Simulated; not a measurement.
LuNiC2 (Amm2); total moment held at 0.4 μB.

```
Lu Ni C
1.0
     3.44770    0.00000    0.00000
     0.00000    2.22836    2.95700
     0.00000   -2.22836    2.95700
Lu Ni C
1 1 2
Direct
  0.00000 0.99823 0.99823
  0.50000 0.38891 0.38891
  0.50000 0.85307 0.54479
  0.50000 0.54479 0.85307
```

The source of the geometry is a structure from the Materials Project; atoms and cell stay fixed.

Functional, mesh and filling: PBEsol, 8×8×8 k mesh, Fermi–Dirac smearing of 0.05 eV. AE-PAW is all-electron PAW on datasets made for the crystal. Site moments are integrated in spheres about the atoms. Start moments (μB): Ni2 0.4.

The self-consistent cycle went as follows.

```tsv
iteration	Harris–Foulkes energy less the last (meV)	density residual (eV)	M (μB)	∫|m| (μB)
1	-12684.730	1.7e+02	0.4000	0.4261
2	-16345.797	3.6e+01	0.4000	0.4000
3	-1165.513	2.7e+00	0.4000	0.4001
4	-740.158	7.0e+00	0.4000	0.4078
5	-60.396	6.2e-01	0.4000	0.4039
6	-11.049	8.2e-02	0.4000	0.4027
7	-6.583	3.2e-02	0.4000	0.4021
8	1.235	1.4e-03	0.4000	0.4015
9	0.020	1.8e-04	0.4000	0.4013
10	-0.005	5.4e-05	0.4000	0.4013
11	-0.001	1.3e-05	0.4000	0.4012
12	0.000	1.2e-06	0.4000	0.4012
13	0.000	1.9e-07	0.4000	0.4012
14	0.000	1.1e-07	0.4000	0.4012
15	0.000	2.9e-09	0.4000	0.4012
16	0.000	1.1e-09	0.4000	0.4012
```

Site moments (μB): Lu1 0.05, Ni2 0.14, C3 0.01, C4 0.01. Cell moment 0.40 μB.

The runs typed with the search for lower states off end where their start leads. Spin–orbit coupling is left out although heavy atoms are present. These are results for the start and cell typed. The real compound can order otherwise, in a larger cell, or not at all, since semilocal functionals without spin fluctuations often overstate magnetism; near a collapse of the moment, mesh and smearing move it by tens of per cent.

Timing: the run behind this (4 atoms in its input) took 2.4 min of wall time on 2 threads of Arm Neoverse V2, with a peak memory of 2.9 GiB. Command: `dft run input.yaml --threads 2 --pin off --max-ram 6144MiB --backend cpu --events-out ev --progress --plain --runs-dir out`. The host was shared, so the time is rough. The program was a development build.
